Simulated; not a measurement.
**Sb2O3: gradients before and after relaxing the atoms**

Start: an entry of the Crystallography Open Database (COD), taken as it stands.

Space group Fd-3m:1 (No. 227); a = 11.1519 Å.

| site | Wyckoff | site symmetry | x | y | z |
| --- | --- | --- | --- | --- | --- |
| Sb | 32e | .3m | 0.8853 | 0.8853 | 0.3853 |
| O | 48f | 2.mm | 0.1862 | 0.5000 | 0.0000 |

One atom of each set is listed; the run and its k-mesh use a cell of 20 atoms with edges of 7.89, 7.89, 7.89 Å.

The numbers come from a DFT calculation (PBE, plane waves and PAW, scalar-relativistic, 420 eV cutoff, Γ-centred 3×3×3 k-points, Fermi–Dirac smearing 0.02 eV).

The largest force at the start is 0.84 eV/Å. Relaxing the ions at fixed cell moves them by 0.045 Å at most (atom 11, O) and 0.041 Å rms.

```json
{"site": "Sb", "moved (Å)": "0.033", "first shell before": "3 O at 1.98 Å", "first shell after": "3 O at 2.01 Å", "V_zz before (10²¹ V/m²)": "-37.2", "η before": "0.00"}
{"site": "O", "moved (Å)": "0.045", "first shell before": "2 Sb at 1.98 Å, angle 132°", "first shell after": "2 Sb at 2.01 Å, angle 132°", "V_zz before (10²¹ V/m²)": "9.62", "η before": "0.74"}
```

Problem. What are V_zz and η after the relaxation?

Solution. 

```tsv
site	V_zz after	η after	change of V_zz
Sb	-34.6	0.00	+2.59
O	9.52	0.87	-0.10
```

The largest change of V_zz is on Sb, from -37.2 to -34.6. In per cent, |V_zz| changes by -7 on Sb, -1 on O (all sites that start above 0.5).

Without spin–orbit coupling (the program notes it for Sb) the gradients can shift by some per cent, and by up to a factor of two, as the program warns. With these PAW files V_zz is typically within 2 to 3 % of all-electron values, but misses above 10 % occur on Sb.

Time and hardware: of two timed runs behind this (inputs of 20 atoms), the shorter needed 17 s of wall time and the longer 42 s, on one thread of Arm Neoverse V1. Launch command: `dft run input.yaml --threads 1 --pin off --max-ram 2560MiB --backend cpu --events-out ev --progress --plain --runs-dir out`. The hosts were shared, and the program was a development build.
